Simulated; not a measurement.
Crystal: Fe3Ge.

```
CELL_PARAMETERS angstrom
3.66050 0.00000 0.00000
0.00000 3.66050 0.00000
0.00000 0.00000 3.66050
ATOMIC_POSITIONS crystal
Ge 0.00000 0.00000 0.00000
Fe 0.50000 0.00000 0.50000
Fe 0.50000 0.50000 0.00000
Fe 0.00000 0.50000 0.50000
```

The cell comes from a database or a generator and needn't be the stable form of this composition.

Base run:

| Quantity | Value |
| --- | --- |
| Program | unnamed code |
| Functional | PBEsol |
| Potentials or basis | built-in PAW |
| Cutoff | 420 eV (not typed: the program's choice for these potentials) |
| k mesh | 6 × 6 × 6 |
| Occupations | fermi-dirac, width 0.05 eV |
| Spin | collinear spin, ferromagnetic start |
| Starting moments | [0.0, 3.0, 3.0, 3.0] μB |
| Fixed moment | 9 μB |

Its results: pressure 5.1 GPa; site moments Ge +0.05; Fe +2.92 μB.

The run is repeated on the same cell with these changes: fixed moment from 9 μB to 13.5 μB; moments at the start from [0.0, 3.0, 3.0, 3.0] to [0.0, 4.5, 4.5, 4.5]. What comes out?

Pressure 55.9 GPa; site moments Ge +0.57; Fe +3.87 μB.

Caveats: the total moment is fixed, so each spin has its own Fermi level; the PAW data sets come from PBE, with cores solved anew for the run's functional, which leaves a small shift of forces and pressure; the thresholds are loose for stress; the pressure on the cell as given is tens of GPa (some runs).

Time and hardware: of two timed runs behind this (PBEsol single point; inputs of 4 atoms), the shorter needed 3.2 s of wall time and the longer 3.4 s, on 2 threads of Arm Neoverse V2. Launch command: `dft run input.yaml --threads 2 --pin off --max-ram 5632MiB --backend cpu --events-out ev --progress --plain --runs-dir out`. The hosts were shared, so the times are rough. The program was a development build.
